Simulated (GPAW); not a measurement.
## CsPbCl3 in GPAW: the effect of dispersion

The system is CsPbCl3.

```
CELL_PARAMETERS angstrom
5.60500 0.00000 0.00000
0.00000 5.60500 0.00000
0.00000 0.00000 5.60500
ATOMIC_POSITIONS crystal
Pb 0.50000 0.50000 0.50000
Cs 0.00000 0.00000 0.00000
Cl 0.50000 0.00000 0.50000
Cl 0.00000 0.50000 0.50000
Cl 0.50000 0.50000 0.00000
```

Alike in all runs:

| Quantity | Value |
| --- | --- |
| Program | GPAW 26.7.0 |
| Task | relaxation of cell and atoms |
| Functional | PBEsol |
| Potentials or basis | PAW data sets generated in the run's folder for this functional |
| Cutoff | 600 eV |
| Basis | pw |
| k mesh | 5 × 5 × 5 |
| Occupations | fermi-dirac, width 0.05 eV |
| Spin | no spin polarisation |

Each run relaxes the cell or the atoms first.

| dispersion | relaxed volume (Å³/atom) | gap on the mesh (eV) |
| --- | --- | --- |
| none | ? | ? |
| D3 | 34.52 | 2.76 |
| D3(BJ) | 34.02 | 2.72 |
| D3(BJ)-ATM | 34.13 | 2.73 |
| D4 | 34.60 | 2.77 |

What does the run with dispersion none give?

Relaxed volume 35.22 Å³/atom; gap on the mesh 2.81 eV.

Caveats: the real-space grid changes only in steps as the cell moves; spin-orbit coupling is left out, which as a rule narrows the gap of such compounds by several tenths of an eV; an odd mesh through Γ misses points on the zone boundary, where band edges often lie; the relaxation stopped at its first step, so nothing moved (some runs).

A gap of «none» marks a metal or a gap under the smearing width.

Runs at the PBE level aren't shown here.

Run times: 5 timed runs behind this (inputs of 5 atoms) took 73 s to 3.4 min of wall time each (median 3.3 min), on one thread of Intel Xeon at 2.5 GHz (Skylake/Cascade Lake). For example: PBEsol cell relaxation, 73 s; PBEsol+D3 cell relaxation, 2.7 min; PBEsol+D3(BJ) cell relaxation, 3.3 min; PBEsol+D4 cell relaxation, 3.4 min. This isn't a like-for-like benchmark. The hosts were shared with other jobs, which can slow a run.
